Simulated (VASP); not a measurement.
# MgO2 (Pa-3) in VASP: notebook, part 2 of 2

VASP 6.6.1.

### 3 Relaxation of cell and atoms, revPBE+D3

INCAR reads:

```
PREC = Accurate ; ENCUT = 600
EDIFF = 1E-7 ; ISMEAR = -1
SIGMA = 0.05 ; LREAL = F
LASPH = T ; NELM = 60
ALGO = Normal ; ISIF = 3
LWAVE = F ; LCHARG = F
GGA = RE ; IVDW = 11
IBRION = 2 ; NSW = 60
EDIFFG = -0.01
```

KPOINTS reads:

```
regular mesh
0
Gamma
  6 6 6
```

POSCAR reads:

```
MgO2
1.0
    4.8286124700      0.0000000000      0.0000000000
    0.0000000000      4.8286124700      0.0000000000
    0.0000000000      0.0000000000      4.8286124700
Mg O
4 8
Direct
    0.0000000000      0.0000000000      0.0000000000
    0.5000000000      0.0000000000      0.5000000000
    0.5000000000      0.5000000000      0.0000000000
    0.0000000000      0.5000000000      0.5000000000
    0.5894244400      0.9105755600      0.0894244400
    0.9105755600      0.0894244400      0.5894244400
    0.0894244400      0.5894244400      0.9105755600
    0.4105755600      0.4105755600      0.4105755600
    0.5894244400      0.5894244400      0.5894244400
    0.9105755600      0.4105755600      0.0894244400
    0.0894244400      0.9105755600      0.4105755600
    0.4105755600      0.0894244400      0.9105755600
```

Potentials or basis: VASP PAW PBE potentials, release 64 (Mg, O).

The run is started by

```console
> cat potpaw_PBE.64/Mg/POTCAR potpaw_PBE.64/O/POTCAR > POTCAR
> mpirun -np 1 vasp_std > vasp.out
```

OUTCAR:

```text
PREC = Accurate
   ENCUT = 600
   EDIFF = 1E-7
   ISMEAR = -1
   LREAL = F
   LASPH = T
   NELM = 60
   ISIF = 3
   GGA = RE
   IVDW = 11
   IBRION = 2
   NSW = 60
   EDIFFG = -0.01
 IVDW          = 11

 ion  position               nearest neighbor table
   1  0.000  0.000  0.000-   5 2.07   6 2.07   7 2.07  10 2.07  11 2.07  12 2.07   2 3.41   3 3.41
                             4 3.41   2 3.41   4 3.41   3 3.41   4 3.41   4 3.41   2 3.41   3 3.41
   2  0.500  0.000  0.500-   5 2.07   6 2.07   8 2.07   9 2.07  11 2.07  12 2.07   1 3.41   3 3.41
                             4 3.41   1 3.41   3 3.41   3 3.41   4 3.41   3 3.41   1 3.41   4 3.41
   3  0.500  0.500  0.000-   5 2.07   7 2.07   8 2.07   9 2.07  10 2.07  12 2.07   1 3.41   2 3.41
                             4 3.41   2 3.41   4 3.41   1 3.41   2 3.41   2 3.41   1 3.41   4 3.41
   4  0.000  0.500  0.500-   6 2.07   7 2.07   8 2.07   9 2.07  10 2.07  11 2.07   1 3.41   2 3.41
                             3 3.41   1 3.41   3 3.41   1 3.41   2 3.41   1 3.41   2 3.41   3 3.41
   5  0.589  0.911  0.089-  12 1.50   2 2.07   3 2.07   1 2.07
   6  0.911  0.089  0.589-  11 1.50   2 2.07   4 2.07   1 2.07
   7  0.089  0.589  0.911-  10 1.50   3 2.07   4 2.07   1 2.07
   8  0.411  0.411  0.411-   9 1.50   3 2.07   4 2.07   2 2.07
   9  0.589  0.589  0.589-   8 1.50   3 2.07   4 2.07   2 2.07
  10  0.911  0.411  0.089-   7 1.50   3 2.07   4 2.07   1 2.07
  11  0.089  0.911  0.411-   6 1.50   2 2.07   4 2.07   1 2.07
  12  0.411  0.089  0.911-   5 1.50   2 2.07   3 2.07   1 2.07

  LATTYP: Found a simple cubic cell.
 ALAT       =     4.8286124700

  Lattice vectors:

 A1 = (   4.8286124700,   0.0000000000,   0.0000000000)
 A2 = (   0.0000000000,   4.8286124700,   0.0000000000)
[... 182 lines left out ...]
  energy-cutoff  :      600.00
  volume of cell :      112.58
 maximum number of plane-waves:      3840
 NGX is ok and might be reduce to    40
   NGX = 19   NGY = 19   NGZ = 19

--------------------------------------- Ionic step        1  -------------------------------------------

 number of electron      55.9999988 magnetization

 Free energy of the ion-electron system (eV)
  ---------------------------------------------------
  ext. energy  EPLUGINS =         0.00000000
  ---------------------------------------------------
  free energy    TOTEN  =       -62.58439777 eV

  energy without entropy =      -62.58439777  energy(sigma->0) =      -62.58439777

------------------------ aborting loop because EDIFF is reached ----------------------------------------

 Edisp (eV)   -3.24206

 E8    (eV) :    -1.2148
[... 191 lines left out ...]
--------------------------------------- Ionic step        5  -------------------------------------------

 number of electron      55.9999960 magnetization

 Free energy of the ion-electron system (eV)
  ---------------------------------------------------
  ext. energy  EPLUGINS =         0.00000000
  ---------------------------------------------------
  free energy    TOTEN  =       -62.74910995 eV

  energy without entropy =      -62.74910995  energy(sigma->0) =      -62.74910995

 E-fermi :   3.8248     XC(G=0): -10.3539

 val. band max:        2.7403315642   @ k =   0.0000   0.0000   0.0000
 cond. band min:       6.5574764172   @ k =   0.3333   0.1667   0.1667
 fundamental gap:      3.8171448531
 Fermi energy:         3.8248095262

 k-point     1 :       0.0000    0.0000    0.0000
  band No.  band energies     occupation
      1     -18.1127      2.00000
      2     -17.3742      2.00000
      3     -17.3742      2.00000
      4     -17.3742      2.00000
      5     -12.0495      2.00000
      6     -12.0495      2.00000
[... 944 lines left out ...]
  FREE ENERGIE OF THE ION-ELECTRON SYSTEM (eV)
  ---------------------------------------------------
  free  energy   TOTEN  =       -65.9116849867 eV

  energy  without entropy=      -65.9116849866  energy(sigma->0) =      -65.91168499

 reached required accuracy - stopping structural energy minimisation
```

Run time: 5.4 min. Hardware: 1 thread of Intel Xeon Platinum 8375C at 2.90GHz (Ice Lake), shared host; peak memory 0.31 GiB.

What came out:

| Property | Result |
| --- | --- |
| Free energy | -65.9117 eV |
| Relaxed volume | 9.78 Å³/atom |
| Relaxed cell | a = 4.896 Å, b = 4.896 Å, c = 4.896 Å, α = 90.00°, β = 90.00°, γ = 90.00° |
| Space group after relaxing (to 0.05 Å) | Pa-3 (No. 205) |
| Energy gained by relaxing | 7.1 meV/atom |
| Ionic steps | 5 |
| Pressure after relaxing | 0.0 GPa |
| Band gap on the k mesh | 3.82 eV, indirect (least direct gap 3.93 eV) |
| Dispersion energy per atom | -0.264 eV |

The path:
| step | energy change (eV) | largest force (eV/Å) | pressure (GPa) | volume (Å³) |
| --- | --- | --- | --- | --- |
| 1 | 0.0000 | 0.2037 | 5.96 | 112.58 |
| 2 | -0.0566 | 0.5015 | -1.75 | 118.36 |
| 3 | -0.0740 | 0.2888 | 0.63 | 116.41 |
| 4 | -0.0829 | 0.1365 | -0.25 | 117.84 |
| 5 | -0.0852 | 0.0000 | 0.01 | 117.39 |

Final structure:
```cif
data_structure
_symmetry_space_group_name_H-M 'P 1'
_symmetry_Int_Tables_number 1
_cell_length_a 4.8964
_cell_length_b 4.8964
_cell_length_c 4.8964
_cell_angle_alpha 90.000
_cell_angle_beta 90.000
_cell_angle_gamma 90.000
_cell_volume 117.39
loop_
_atom_site_label
_atom_site_type_symbol
_atom_site_fract_x
_atom_site_fract_y
_atom_site_fract_z
_atom_site_occupancy
Mg1 Mg 0.00000 0.00000 0.00000 1
Mg2 Mg 0.50000 0.00000 0.50000 1
Mg3 Mg 0.50000 0.50000 0.00000 1
Mg4 Mg 0.00000 0.50000 0.50000 1
O1 O 0.58927 0.91073 0.08927 1
O2 O 0.91073 0.08927 0.58927 1
O3 O 0.08927 0.58927 0.91073 1
O4 O 0.41073 0.41073 0.41073 1
O5 O 0.58927 0.58927 0.58927 1
O6 O 0.91073 0.41073 0.08927 1
O7 O 0.08927 0.91073 0.41073 1
O8 O 0.41073 0.08927 0.91073 1
```

Caveat: the PAW data sets were made with another functional, which shifts forces and pressure a little.

### 4 Relaxation of cell and atoms, revPBE+D3(BJ)

INCAR reads:

```
PREC = Accurate ; ENCUT = 600
EDIFF = 1E-6 ; ISMEAR = -1
SIGMA = 0.05 ; LREAL = F
LASPH = T ; NELM = 100
ALGO = Normal ; ISIF = 3
LWAVE = F ; LCHARG = F
GGA = RE ; IVDW = 12
IBRION = 2 ; NSW = 40
EDIFFG = -0.02
```

KPOINTS is that of step 3.

POSCAR is that of step 3.

The run is started by

```console
> cat potpaw_PBE.64/Mg/POTCAR potpaw_PBE.64/O/POTCAR > POTCAR
> mpirun -np 1 vasp_std > vasp.out
```

It took 4.4 min on 1 thread of Intel Xeon Platinum 8375C at 2.90GHz (Ice Lake), shared host; peak memory 0.31 GiB.

The run converged. Its results:

```
Free energy                            : -67.3345 eV
Relaxed volume                         : 9.51 Å³/atom
Relaxed cell                           : a = 4.851 Å, b = 4.851 Å, c = 4.851 Å, α = 90.00°, β = 90.00°, γ = 90.00°
Space group after relaxing (to 0.05 Å) : Pa-3 (No. 205)
Energy gained by relaxing              : 0.9 meV/atom
Ionic steps                            : 5
Pressure after relaxing                : 0.0 GPa
Largest force after relaxing           : 0.004 eV/Å
Band gap on the k mesh                 : 3.93 eV, indirect (least direct gap 4.05 eV)
Dispersion energy per atom             : -0.390 eV
```

Forces on the atoms (eV/Å):
```
Mg   0.000  0.000  0.000
Mg   0.000  0.000  0.000
Mg   0.000  0.000  0.000
Mg   0.000  0.000  0.000
O   -0.003  0.003 -0.003
O    0.003 -0.003 -0.003
O   -0.003 -0.003  0.003
O    0.003  0.003  0.003
O   -0.003 -0.003 -0.003
O    0.003  0.003 -0.003
O   -0.003  0.003  0.003
O    0.003 -0.003  0.003
```

Step by step:
| step | energy change (eV) | largest force (eV/Å) | pressure (GPa) | volume (Å³) |
| --- | --- | --- | --- | --- |
| 1 | 0.0000 | 0.1391 | 2.12 | 112.58 |
| 2 | -0.0031 | 0.2769 | -0.95 | 114.62 |
| 3 | -0.0093 | 0.0970 | 0.44 | 113.69 |
| 4 | -0.0108 | 0.0271 | -0.15 | 114.32 |
| 5 | -0.0109 | 0.0044 | -0.01 | 114.16 |

Final structure:
```
CELL_PARAMETERS angstrom
4.85114 0.00000 0.00000
0.00000 4.85114 0.00000
0.00000 0.00000 4.85114
ATOMIC_POSITIONS crystal
Mg 0.00000 0.00000 0.00000
Mg 0.50000 0.00000 0.50000
Mg 0.50000 0.50000 0.00000
Mg 0.00000 0.50000 0.50000
O 0.58956 0.91044 0.08956
O 0.91044 0.08956 0.58956
O 0.08956 0.58956 0.91044
O 0.41044 0.41044 0.41044
O 0.58956 0.58956 0.58956
O 0.91044 0.41044 0.08956
O 0.08956 0.91044 0.41044
O 0.41044 0.08956 0.91044
```

Levels at points of the mesh, in eV from the valence-band top:
| k point | band 25 | band 26 | band 27 | band 28 | band 29 | band 30 | band 31 | band 32 |
| --- | --- | --- | --- | --- | --- | --- | --- | --- |
| (0.00, 0.00, 0.00) | -0.47 | -0.47 | 0.00 | 0.00 | 4.53 | 4.53 | 4.53 | 4.53 |
| (0.50, 0.00, 0.00) | -0.69 | -0.69 | -0.12 | -0.12 | 3.99 | 3.99 | 4.40 | 4.40 |
| (0.50, 0.50, 0.00) | -0.48 | -0.48 | -0.48 | -0.48 | 4.19 | 4.19 | 4.19 | 4.19 |
| (0.50, 0.50, 0.50) | -0.55 | -0.55 | -0.55 | -0.55 | 4.46 | 4.46 | 4.46 | 4.46 |

Caveat: the PAW data sets were made with another functional, which shifts forces and pressure a little. A k mesh can miss the band edges.

### 5 The reference run

An earlier run on the cell as given: functional PBEsol; potentials or basis VASP PAW PBE potentials, release 64 (Mg, O); cutoff 520 eV; k mesh 6 × 6 × 6; occupations fermi-dirac, width 0.05 eV; no spin polarisation.

- Pressure: 0.3 GPa
- Largest force: 0.176 eV/Å
- Band gap on the k mesh: 3.85 eV, indirect (least direct gap 3.98 eV)

### 6 The runs side by side

| task | level | cell | cutoff (eV) | ladder | gap on the mesh (eV) | pressure (GPa) | relaxed volume (Å³/atom) | largest force (eV/Å) |
| --- | --- | --- | --- | --- | --- | --- | --- | --- |
| relaxation of cell and atoms | RPBE+D4 | relaxed | 600 | - | 3.88 | 0.0 | 9.62 | 0.01 |
| relaxation of cell and atoms | revPBE+D3 | relaxed | 600 | - | 3.82 | 0.0 | 9.78 | - |
| relaxation of cell and atoms | revPBE+D3(BJ) | relaxed | 600 | - | 3.93 | 0.0 | 9.51 | - |
| single point | PBEsol | as given | 520 | free | 3.85 | 0.3 | - | 0.18 |

Alike in all rows: potentials or basis VASP PAW PBE potentials, release 64 (Mg, O); no spin polarisation; k mesh 6 × 6 × 6; smearing fermi-dirac 0.05 eV.

Caveats: the PAW data sets were made with another functional, which shifts forces and pressure a little.

Total energies depend on the potentials used, so only differences within one code and one set of settings carry meaning.
